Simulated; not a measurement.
# BaTe: the effect of functional

Crystal: BaTe.

```xyz
2
Lattice="0.0000 3.3639 3.3639 3.3639 0.0000 3.3639 3.3639 3.3639 0.0000" Properties=species:S:1:pos:R:3 pbc="T T T"
Ba    0.0000    0.0000    0.0000
Te    3.3639    3.3639    3.3639
```

The cell isn't the ideal one: volume scaled by 0.96.

Alike in all runs:

```yaml
Program: an electronic-structure code
Task: single point
Potentials_or_basis: all-electron LAPW, scalar-relativistic
Cutoff: 141 eV (chosen from the basis error)
Basis_error_allowed: 0.001 eV/atom
k_mesh: 7 × 7 × 7
Occupations: fermi-dirac, width 0.05 eV
Spin: no spin polarisation
```

```csv
functional,gap on the mesh (eV),pressure (GPa)
LDA,?,?
PBEsol,1.29,3.7
r2SCAN,1.73,6.2
```

Q: What does the run with functional LDA give?

A: gap on the mesh 1.27 eV; pressure 2.5 GPa.

Caveats: spin-orbit coupling is left out, which moves the levels of the heavy elements; an odd mesh through Γ misses points on the zone boundary, where band edges often lie.

Wall time of the runs with 2 atoms in the input: LDA single point, 4 s; PBEsol single point, 4.2 s; r2SCAN single point, 5.7 s. They ran on one thread of Intel Xeon 6975P-C (Granite Rapids). This isn't a like-for-like benchmark. The hosts were shared with other jobs. The program was a development build.
